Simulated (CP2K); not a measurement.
# NiH in CP2K: the effect of functional

NiH:

```
CELL_PARAMETERS angstrom
2.60027 0.00000 0.00000
1.30014 2.25190 0.00000
1.30014 0.75063 2.12311
ATOMIC_POSITIONS crystal
Ni 0.00000 0.00000 0.00000
H 0.50000 0.50000 0.50000
```

The cell comes from a database or a generator and needn't be the stable form of this composition.

Alike in all runs:

```yaml
Program: CP2K 2026.2
Potentials_or_basis: GTH_POTENTIALS Ni GTH-PBE-q18; POTENTIAL_UZH H GTH-PBE-q1; TZVP-MOLOPT-SR-GTH, TZVP-MOLOPT-PBE-GTH basis
Density_cutoff: 13606 eV
k_mesh: 12 × 12 × 12
Occupations: fermi-dirac, width 0.05 eV
Spin: collinear spin, ferromagnetic start
Starting_moments: "[1.0, 0.0] μB"
```

```tsv
functional	pressure (GPa)
PBE	8.7
LDA	-7.5
PBEsol	-0.7
revPBE	12.3
AM05	-2.0
OLYP	?
MS2	-0.7
```

What does the run with functional OLYP give?

Pressure 6.7 GPa.

Caveats: the basis of atomic orbitals isn't converged, which shifts pressures, moduli and gaps; the potentials were made for another functional, which shifts forces and pressure (some runs).

Timing: 7 timed runs behind this (inputs of 2 atoms) took 2.6 to 6.6 min of wall time each (median 3 min), on one thread of Arm Neoverse V2. For example: LDA band structure, 2.6 min; MS2 band structure, 6.6 min. This isn't a like-for-like benchmark. The hosts were shared with other jobs, which can slow a run.
